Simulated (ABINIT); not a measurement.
# Sr3SnO (Pm-3m) in ABINIT: a series of runs

Aim: see how the results for Sr3SnO move with the level of theory and the settings. Levels: RPBE, PBE. Tasks: band structure.

Program: ABINIT 10.8.3 (patched build). These are calculated values, not measurements. Logs are shortened: lines on timing, memory, paths and dates and some standing lists are left out, and cuts for length are marked. The log counts tension as positive stress, the text compression.

### 1 The crystal as given

Symmetry: Pm-3m, No. 221, cubic system. The conventional cell has a = 5.120 Å, b = 5.120 Å, c = 5.120 Å, α = 90.00°, β = 90.00°, γ = 90.00°. Around Sn (site symmetry m-3m) lie 12 Sr at 3.62 Å. Around Sr (site symmetry 4/mmm) lie 2 O at 2.56 Å. Around O (site symmetry m-3m) lie 6 Sr at 2.56 Å.

### 2 Band structure, RPBE

Contents of run.abi:

```
ndtset 2

pp_dirpath "./"
pseudos "Sn.GGA_PBE-JTH_sp.xml, Sr.GGA_PBE-JTH.xml, O.GGA_PBE-JTH.xml"

acell 9.6753977581 9.6753977581 9.6753977581
rprim
     1.0000000000     0.0000000000     0.0000000000
     0.0000000000     1.0000000000     0.0000000000
     0.0000000000     0.0000000000     1.0000000000
ntypat 3
znucl 50 38 8
natom 5
typat 1 2 2 2 3
xred
     0.0000000000     0.0000000000     0.0000000000
     0.5000000000     0.5000000000     0.0000000000
     0.5000000000     0.0000000000     0.5000000000
     0.0000000000     0.5000000000     0.5000000000
     0.5000000000     0.5000000000     0.5000000000

ecut 23.0
pawecutdg 45.0

ixc 15

occopt 3
tsmear 0.05 eV

nstep 100

iomode 3
prtwf 0
prteig 0
prtebands 0
prtvol 2
prtden1 1
prtvha1 1
prtvclmb1 1
prtpot1 1

kptopt1 1
ngkpt1 5 5 5
nshiftk1 1
shiftk1 0.0 0.0 0.0
nband1 24
tolvrs1 1.0e-9

iscf2 -2
getden2 1
nband2 28
nbdbuf2 2
tolwfr2 1.0e-12
kptopt2 -5
ndivsm2 6
prteig2 1
kptbounds2
     0.0000000000     0.0000000000     0.0000000000
     0.0000000000     0.5000000000     0.0000000000
     0.5000000000     0.5000000000     0.0000000000
     0.0000000000     0.0000000000     0.0000000000
     0.5000000000     0.5000000000     0.5000000000
     0.0000000000     0.5000000000     0.0000000000
```

Potentials or basis: JTH PAW PBE v2.0 sp.

The run is started by

```sh
$ abinit run.abi > log 2>&1
```

run.abo:

```text
.Version 10.8.3 of ABINIT
 DATASET    1 : space group Pm -3 m (#221); Bravais cP (primitive cubic)
================================================================================
 Values of the parameters that define the memory need for DATASET  1.
     intxc =       0    ionmov =       0      iscf =      17    lmnmax =      18
     lnmax =       6     mgfft =      45  mpssoang =       3    mqgrid =    3001
     natom =       5  nloc_mem =       2    nspden =       1   nspinor =       1
    nsppol =       1      nsym =      48    n1xccc =       1    ntypat =       3
    occopt =       3   xclevel =       2
       mpw =        4797          nfft =       91125          nkpt =          10
 PAW method is used; the additional fine FFT grid is defined by:
   mgfftf=        60    nfftf =    216000
================================================================================
================================================================================

 DATASET    2 : space group Pm -3 m (#221); Bravais cP (primitive cubic)
================================================================================
 Values of the parameters that define the memory need for DATASET  2.
     intxc =       0    ionmov =       0      iscf =      -2    lmnmax =      18
     lnmax =       6     mgfft =      45  mpssoang =       3    mqgrid =    3001
     natom =       5  nloc_mem =       2    nspden =       1   nspinor =       1
    nsppol =       1      nsym =      48    n1xccc =       1    ntypat =       3
    occopt =       3   xclevel =       2
       mpw =        4801          nfft =       91125          nkpt =          39
 PAW method is used; the additional fine FFT grid is defined by:
   mgfftf=        60    nfftf =    216000
================================================================================
================================================================================

--------------------------------------------------------------------------------
------------- Echo of variables that govern the present computation ------------
--------------------------------------------------------------------------------
 -outvars: echo values of preprocessed input variables --------
            acell      9.6753977581E+00  9.6753977581E+00  9.6753977581E+00 Bohr
              amu      1.18710000E+02  8.76200000E+01  1.59994000E+01
             ecut      2.30000000E+01 Hartree
           getden1          0
           getden2          1
             iscf1         17
             iscf2         -2
              ixc          15
           jdtset        1    2
           kptopt1          1
           kptopt2         -5
         kptrlatt        5    0    0      0    5    0      0    0    5
[... 1091 lines left out ...]
 length scales=  9.675397758100  9.675397758100  9.675397758100 bohr
              =  5.119999996535  5.119999996535  5.119999996535 angstroms
 Eigenvalues (hartree) for nkpt=  39  k points:
 kpt#   1, nband= 28, wtk=  1.00000, kpt=  0.0000  0.0000  0.0000 (reduced coord)
  -1.11568   -1.11109   -1.11109   -0.47366   -0.46745   -0.46745   -0.46745   -0.45178
  -0.45178   -0.45178   -0.44411   -0.44411   -0.44411   -0.05815    0.07784    0.07784
   0.07784    0.20098    0.20098    0.20913    0.20913    0.20913    0.23074    0.23074
   0.23074    0.26321    0.35561    0.35562
 kpt#   2, nband= 28, wtk=  1.00000, kpt=  0.0000  0.0833  0.0000 (reduced coord)
  -1.11561   -1.11116   -1.11109   -0.47914   -0.46722   -0.46722   -0.46329   -0.45185
  -0.45185   -0.45182   -0.44428   -0.44428   -0.44230   -0.05698    0.07499    0.07753
   0.07753    0.18256    0.20313    0.20338    0.20338    0.22014    0.23168    0.23846
   0.23846    0.27417    0.35236    0.35899
 kpt#   3, nband= 28, wtk=  1.00000, kpt=  0.0000  0.1667  0.0000 (reduced coord)
  -1.11541   -1.11135   -1.11109   -0.48661   -0.46657   -0.46657   -0.45971   -0.45211
  -0.45211   -0.45193   -0.44473   -0.44473   -0.43708   -0.05365    0.06750    0.07667
   0.07667    0.15828    0.19428    0.19428    0.20941    0.23073    0.23444    0.25348
   0.25348    0.29741    0.34353    0.36423
 kpt#   4, nband= 28, wtk=  1.00000, kpt=  0.0000  0.2500  0.0000 (reduced coord)
  -1.11509   -1.11166   -1.11109   -0.49316   -0.46558   -0.46558   -0.45821   -0.45256
[... 163 lines left out ...]
 kpt#  37, nband= 28, wtk=  1.00000, kpt=  0.1250  0.5000  0.1250 (reduced coord)
  -1.11392   -1.11257   -1.11129   -0.50876   -0.46035   -0.46024   -0.45984   -0.45737
  -0.45148   -0.44952   -0.44696   -0.44602   -0.41437   -0.03506    0.03793    0.06433
   0.06637    0.10926    0.16064    0.17276    0.25767    0.25871    0.29544    0.29711
   0.30282    0.31174    0.33070    0.34802
 kpt#  38, nband= 28, wtk=  1.00000, kpt=  0.0625  0.5000  0.0625 (reduced coord)
  -1.11409   -1.11257   -1.11114   -0.50413   -0.46235   -0.46208   -0.45840   -0.45546
  -0.45322   -0.45118   -0.44662   -0.44630   -0.41689   -0.03654    0.03962    0.07075
   0.07155    0.10258    0.17068    0.17460    0.25024    0.25281    0.29665    0.29747
   0.30477    0.31836    0.32830    0.34318
 kpt#  39, nband= 28, wtk=  1.00000, kpt=  0.0000  0.5000  0.0000 (reduced coord)
  -1.11416   -1.11258   -1.11108   -0.50229   -0.46304   -0.46304   -0.45757   -0.45415
  -0.45415   -0.45239   -0.44640   -0.44640   -0.41777   -0.03711    0.04022    0.07338
   0.07338    0.09992    0.17534    0.17534    0.24761    0.25061    0.29156    0.29770
   0.30756    0.32755    0.32755    0.34084
 Total charge density [el/Bohr^3]
)     Maximum=    1.0457E+00  at reduced coord.    0.5000    0.5000    0.5000
)Next maximum=    1.0426E+00  at reduced coord.    0.5000    0.5000    0.5167
)     Minimum=   -2.9751E-02  at reduced coord.    0.0000    0.0000    0.0000
)Next minimum=   -2.8215E-02  at reduced coord.    0.0167    0.0000    0.0000
   Integrated=    4.0000E+01

== END DATASET(S) ==============================================================
================================================================================

 -outvars: echo values of variables after computation  --------
            acell      9.6753977581E+00  9.6753977581E+00  9.6753977581E+00 Bohr
           etotal1    -1.1285764057E+02
            fcart1    -0.0000000000E+00 -0.0000000000E+00 -0.0000000000E+00
                      -0.0000000000E+00 -0.0000000000E+00 -0.0000000000E+00
                      -0.0000000000E+00 -0.0000000000E+00 -0.0000000000E+00
                      -0.0000000000E+00 -0.0000000000E+00 -0.0000000000E+00
                      -0.0000000000E+00 -0.0000000000E+00 -0.0000000000E+00
           strten1    -1.0906752299E-04 -1.0906752299E-04 -1.0906752299E-04
                       0.0000000000E+00  0.0000000000E+00  0.0000000000E+00
           xangst      0.0000000000E+00  0.0000000000E+00  0.0000000000E+00
                       2.5599999983E+00  2.5599999983E+00  0.0000000000E+00
                       2.5599999983E+00  0.0000000000E+00  2.5599999983E+00
                       0.0000000000E+00  2.5599999983E+00  2.5599999983E+00
                       2.5599999983E+00  2.5599999983E+00  2.5599999983E+00
             xred      0.0000000000E+00  0.0000000000E+00  0.0000000000E+00
                       5.0000000000E-01  5.0000000000E-01  0.0000000000E+00
                       5.0000000000E-01  0.0000000000E+00  5.0000000000E-01
                       0.0000000000E+00  5.0000000000E-01  5.0000000000E-01
                       5.0000000000E-01  5.0000000000E-01  5.0000000000E-01
 Calculation completed.
```

Wall time 3.1 min (1 thread of Arm Neoverse V1, shared host); peak memory 0.21 GiB.

Results:

* Free energy: -3071.0128 eV
* Pressure: 3.2 GPa
* Band gap on the k mesh: none (metal or under the smearing width)
* Valence electrons inside the program's atomic spheres: Sn 2.51; Sr 7.34; O 4.50

Levels at the corners of the path, in eV from the Fermi level:
```
point  band 18  band 19  band 20  band 21  band 22  band 23
    Γ    -0.17    -0.17     0.05     0.05     0.05     0.64
    X    -2.92    -0.87    -0.87     1.10     1.18     2.29
    M    -2.02    -2.02    -1.18     1.65     2.29     2.29
    Γ    -0.17    -0.17     0.05     0.05     0.05     0.64
    R    -1.11    -1.11    -1.11     0.90     0.90     0.90
    X    -2.92    -0.87    -0.87     1.10     1.18     2.29
```

Caveat: the PAW data sets were made with another functional, which shifts forces and pressure a little; spin-orbit coupling is left out, which moves the levels of the heavy elements; this set keeps more shells in the core, which shifts pressures and gaps.

### 3 Band structure, PBE

Changes to run.abi since step 2:

```diff
@@ -1,3 +1,5 @@
+# Datasets: ground state, then fixed potential
 ndtset 2
 
+# Pseudopotentials
 pp_dirpath "./"
@@ -5,2 +7,3 @@
 
+# Structure
 acell 9.6753977581 9.6753977581 9.6753977581
@@ -21,12 +24,17 @@
 
-ecut 23.0
+# Plane-wave basis
+ecut 625.861884 eV
 pawecutdg 45.0
 
-ixc 15
+# Exchange and correlation
+ixc 11
 
+# Bands and occupations
 occopt 3
-tsmear 0.05 eV
+tsmear 0.00183747
 
+# SCF cycle
 nstep 100
 
+# Output
 iomode 3
@@ -35,8 +43,6 @@
 prtebands 0
-prtvol 2
+enunit 2
 prtden1 1
-prtvha1 1
-prtvclmb1 1
-prtpot1 1
 
+# Dataset 1
 kptopt1 1
@@ -48,2 +54,3 @@
 
+# Dataset 2: bands along G-X-M-G-R-X
 iscf2 -2
@@ -56,2 +63,3 @@
 prteig2 1
+prtvol2 -3
 kptbounds2
```

Potentials or basis: JTH PAW PBE v2.0 sp.

The run is started by

```sh
$ abinit run.abi > log 2>&1
```

Run time: 3.1 min. Hardware: 1 thread of Arm Neoverse V1, shared host; peak memory 0.21 GiB.

The run converged. Its results:

```
Free energy                                           : -3076.8615 eV
Pressure                                              : 1.4 GPa
Band gap on the k mesh                                : none (metal or under the smearing width)
Valence electrons inside the program's atomic spheres : Sn 2.51; Sr 7.33; O 4.49
```

Levels at the corners of the path, in eV from the Fermi level:
```csv
point,band 16,band 17,band 18,band 19,band 20,band 21,band 22,band 23,band 24,band 25
Γ,-3.54,-3.54,-0.20,-0.20,0.07,0.07,0.07,0.58,0.58,0.58
X,-3.66,-3.66,-2.93,-0.87,-0.87,1.09,1.10,2.24,2.41,2.73
M,-4.81,-3.79,-2.01,-2.01,-1.17,1.59,2.24,2.24,2.25,2.25
Γ,-3.54,-3.54,-0.20,-0.20,0.07,0.07,0.07,0.58,0.58,0.58
R,-4.94,-4.94,-1.09,-1.09,-1.09,0.85,0.85,0.85,2.83,2.83
X,-3.66,-3.66,-2.93,-0.87,-0.87,1.09,1.10,2.24,2.41,2.73
```

Caveat: spin-orbit coupling is left out, which moves the levels of the heavy elements; this set keeps more shells in the core, which shifts pressures and gaps.
